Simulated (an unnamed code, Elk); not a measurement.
MoS₂ by two all-electron programs

```
Mo S
1.0
     1.58150    0.91308    6.12333
    -1.58150    0.91308    6.12333
     0.00000   -1.82616    6.12333
Mo S
1 2
Direct
  0.00000 0.00000 0.00000
  0.74840 0.74840 0.74840
  0.58490 0.58490 0.58490
```

Atom numbers follow the list: Mo1, S2, S3.

The cell comes from COD entry 9007661, which wasn't checked; take it as a given geometry.

All numbers are computed: DFT, PBE, all-electron LAPW, scalar-relativistic (unnamed code); DFT, PBE, all-electron APW+lo, Dirac cores, scalar-relativistic bands (Elk 11.2.3 with local patches).

For LAPW: a Γ-centred 13×13×13 k mesh, Fermi–Dirac smearing of 0.05 eV, basis error target 0.5 meV/atom, no spin polarisation. Elk uses a Γ-centred 12×12×12 k mesh, Fermi–Dirac smearing of 0.0544 eV, R·Kmax = 8 on the mean sphere radius, lmax = 10; local orbitals for empty d or f shells were added to the species files.

Levels are in eV from the valence-band top of each run, named by the unnamed code's filling and matched by band index.

Q: Give the gap or its absence and band levels at some symmetry points as each program finds them.

A: Gap: 0.65 eV, indirect from T (0.5, 0.5, 0.5) to the line H0 (0.5, -0.181, 0.181)–L (0.5, 0, 0).
```json
{"quantity": "band gap (eV)", "unnamed code": "0.650", "Elk": "0.644", "difference": "-0.006"}
{"quantity": "third level below zero at Γ (0.000, 0.000, 0.000)", "unnamed code": "-2.661", "Elk": "-2.663", "difference": "-0.002"}
{"quantity": "highest filled level at Γ (0.000, 0.000, 0.000)", "unnamed code": "-1.167", "Elk": "-1.170", "difference": "-0.003"}
{"quantity": "lowest empty level at Γ (0.000, 0.000, 0.000)", "unnamed code": "1.896", "Elk": "1.897", "difference": "+0.001"}
{"quantity": "third empty level at Γ (0.000, 0.000, 0.000)", "unnamed code": "2.413", "Elk": "2.413", "difference": "0.000"}
{"quantity": "third level below zero at L (0.500, 0.000, 0.000)", "unnamed code": "-2.402", "Elk": "-2.399", "difference": "+0.003"}
{"quantity": "highest filled level at L (0.500, 0.000, 0.000)", "unnamed code": "-1.630", "Elk": "-1.634", "difference": "-0.004"}
{"quantity": "lowest empty level at L (0.500, 0.000, 0.000)", "unnamed code": "1.383", "Elk": "1.379", "difference": "-0.004"}
{"quantity": "third empty level at L (0.500, 0.000, 0.000)", "unnamed code": "3.399", "Elk": "3.404", "difference": "+0.005"}
{"quantity": "third level below zero at H0 (0.500, -0.181, 0.181)", "unnamed code": "-3.898", "Elk": "-3.899", "difference": "-0.001"}
{"quantity": "highest filled level at H0 (0.500, -0.181, 0.181)", "unnamed code": "-1.002", "Elk": "-1.007", "difference": "-0.005"}
{"quantity": "lowest empty level at H0 (0.500, -0.181, 0.181)", "unnamed code": "0.690", "Elk": "0.686", "difference": "-0.004"}
{"quantity": "third empty level at H0 (0.500, -0.181, 0.181)", "unnamed code": "2.971", "Elk": "2.968", "difference": "-0.003"}
```

Q: How closely do the listed levels (all under 8 eV) agree, and where least?

A: On average within 3 meV; the largest difference is 5 meV, for the highest filled level at H0 (0.500, -0.181, 0.181). Mesh, smearing or basis can differ between the runs, so the differences give a measure of numerical error and don't rank the programs.

Wall times with 3 atoms in the input: unnamed code, 2.3 min on one thread of Intel Xeon 6975P-C (Granite Rapids). Each time covers all that its run computed. The hosts were shared, so the times are rough. The unnamed code was a development build.
